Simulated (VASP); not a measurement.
Runs of VASP 6.6.1 on TiSe2. It takes space group P-3m1 (No. 164, trigonal). Conventional cell: a = 3.536 Å, b = 3.536 Å, c = 6.004 Å, α = 90.00°, β = 90.00°, γ = 120.00°. Se (site symmetry 3m) has 3 Ti at 2.55 Å as nearest neighbours. Around Ti (site symmetry -3m) lie 6 Se at 2.55 Å. 

```csv
task,level,potentials or basis,cell,k mesh,cutoff (eV),smearing,vacuum (Å),dipole correction,gap on the mesh (eV),pressure (GPa),relaxed volume (Å³/atom),largest force (eV/Å)
relaxation of cell and atoms,revPBE+D4,"VASP PAW PBE potentials, release 64 (Se, Ti_sv)",relaxed,9 × 9 × 5,600,fermi-dirac 0.05 eV,-,-,none,0.1,20.69,-
relaxation of cell and atoms,RPBE+D4,"VASP PAW PBE potentials, release 64 (Se, Ti_sv)",relaxed,9 × 9 × 5,600,fermi-dirac 0.05 eV,-,-,none,0.0,20.48,-
relaxation of cell and atoms,RPBE+D3,"VASP PAW PBE potentials, release 64 (Se, Ti_sv)",relaxed,9 × 9 × 5,600,fermi-dirac 0.05 eV,-,-,none,0.0,(b),0.01
relaxation of cell and atoms,revPBE+D3,"VASP PAW PBE potentials, release 64 (Se, Ti_sv)",relaxed,9 × 9 × 5,600,fermi-dirac 0.05 eV,-,-,none,0.0,22.05,-
relaxation of cell and atoms,RPBE+D3(BJ),"VASP PAW PBE potentials, release 64 (Se, Ti_sv)",relaxed,9 × 9 × 5,600,fermi-dirac 0.05 eV,-,-,none,0.0,(a),-
single point,LDA,"VASP PAW LDA potentials, release 64 (Se, Ti_sv)","P-3m1, 90.47 Å³/atom",12 × 12 × 1,750,gaussian 0.05 eV,22,yes,none,-,-,0.37
relaxation of cell and atoms,revPBE+D3(BJ),"VASP PAW PBE potentials, release 64 (Se, Ti_sv)",relaxed,9 × 9 × 5,600,fermi-dirac 0.05 eV,-,-,none,0.0,19.71,0.01
```

Alike in all rows: no spin polarisation.

Question: Fill in the values left out.

Answer: (a) 15.70; (b) 22.23.

Caveats: the PAW data sets were made with another functional, which shifts forces and pressure a little (some runs); the volume moved by over 15 % at a fixed basis, so the end points are rough (some runs); the volume moved by -28 % from the deposited cell, more than functionals usually miss (some runs).

A k mesh can miss the band edges, and the runs leave out spin-orbit coupling on Se.

A gap of «none» marks a metal or a gap under the smearing width.

Wall times with 3 atoms in the input: revPBE+D3 cell relaxation, 1.7 min; revPBE+D4 cell relaxation, 2.6 min; RPBE+D4 cell relaxation, 3.5 min; RPBE+D3 cell relaxation, 4.5 min; LDA single point, 4.6 min; RPBE+D3(BJ) cell relaxation, 5.4 min; revPBE+D3(BJ) cell relaxation, 9.6 min. They ran on one MPI rank of AMD EPYC 7R13 (Zen 3) or Intel Xeon 6975P-C (Granite Rapids). Launch command: `mpirun -np 1 vasp_std > vasp.out`. This isn't a like-for-like benchmark. The hosts were shared with other jobs, which can slow a run.
